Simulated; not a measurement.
# Au: the effect of functional

Au:

```xyz
2
Lattice="2.8408 0.0000 0.0000 -1.4204 2.4602 0.0000 0.0000 0.0000 4.7804" Properties=species:S:1:pos:R:3 pbc="T T T"
Au    1.4204    0.8201    1.1951
Au    0.0000    1.6401    3.5853
```

This isn't the form of Au at room conditions, which is fcc.

The cell isn't the ideal one: volume scaled by 0.94.

Alike in all runs:

* Program: an electronic-structure code
* Task: single point
* Potentials or basis: all-electron LAPW, scalar-relativistic
* Cutoff: 257 eV (chosen from the basis error)
* Basis error allowed: 0.001 eV/atom
* k mesh: 11 × 11 × 6
* Occupations: fermi-dirac, width 0.05 eV
* Spin: no spin polarisation

| functional | pressure (GPa) |
| --- | --- |
| LDA | -1.3 |
| PBEsol | 3.5 |
| r2SCAN | ? |

**Question.** What does the run with functional r2SCAN give?

**Answer.** Pressure 9.0 GPa.

Timing: 3 timed runs behind this (inputs of 2 atoms) needed 31 to 38 s of wall time each, on one thread of Intel Xeon at 2.7 GHz. The hosts were shared, and the program was a development build.
